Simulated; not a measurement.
Level of theory: DFT PBE, scalar-relativistic, plane waves, PAW. Settings: cutoff 420 eV, Γ-centred meshes spaced at most about 0.3 Å⁻¹ (2π included), Gaussian smearing. Spin is collinear in cells that carry moments; the others ran without spin or lost their moments.

All energies are static (0 K, no zero-point motion).

Two relaxed structures of RuF4:

1. (opposed moments near 1.0 μB on the magnetic atoms; signs in the order of the file + − 0 0 0 0 0 0 0 0)

```xyz
10
Lattice="5.1705 0.0000 0.0000 0.0000 5.4313 0.0000 0.0000 -2.5914 5.4744" Properties=species:S:1:pos:R:3 pbc="T T T"
Ru    0.0000    1.4199    2.7372
Ru    2.5852   -1.2957    2.7372
F     1.7090    2.3773    3.1737
F     4.2942    3.1783    2.3007
F     0.8762   -0.3384    3.1737
F     3.4615    0.4626    2.3007
F     4.6448    1.6076    4.4969
F     0.5256    1.2323    0.9775
F     2.0596    3.9479    0.9775
F     3.1109   -1.1080    4.4969
```

2. (no moments)

```xyz
5
Lattice="-2.8595 2.8595 2.8595 2.8595 -2.8595 2.8595 2.8595 2.8595 -2.8595" Properties=species:S:1:pos:R:3 pbc="T T T"
Ru    0.0000    0.0000    0.0000
F     1.0673    1.0673    1.0673
F    -1.7922    1.7922    1.7922
F     1.7922    1.7922   -1.7922
F     1.7922   -1.7922    1.7922
```

Question: Which would you expect to be lower, and how large is the difference?

Answer: Cell 1 is lower, by 0.35 eV/atom. Cell 1 has space group P2_1/c (No. 14), 15.4 Å³/atom and a gap of 0.85 eV on its mesh; cell 2 has space group I-43m (No. 217), 18.7 Å³/atom and a gap of 0.88 eV. Counting F atoms around Ru (those within 1.25 times the shortest such distance or 1.15 times the sum of covalent radii), cell 1 has Ru 6 and cell 2 has Ru 4. Their magnetic states differ too, which can make part of the margin. In cell 1, Ru is surrounded by 2 F at 1.85 Å and 4 F at 2.01 Å; F on its first site has 2 Ru at 2.01 Å; around F on its second site lies 1 Ru at 1.85 Å. In cell 2, Ru is surrounded by 4 F at 1.85 Å; F is surrounded by 1 Ru at 1.85 Å. Origin: cell 1, reached from a Materials Project cell; cell 2, invented.

No dispersion correction is applied, so the spacing and binding between layers, chains or molecules are poorly described (P2_1/c, I-43m), and this can change margins and order among such cells. Kohn–Sham gaps at this level usually fall short of measured ones. The magnetic state reached may not be the lowest. Cells relaxed within their symmetry can be saddle points. Some structure types and database cells were kept out of the candidates from the start, so a known form may be missing.
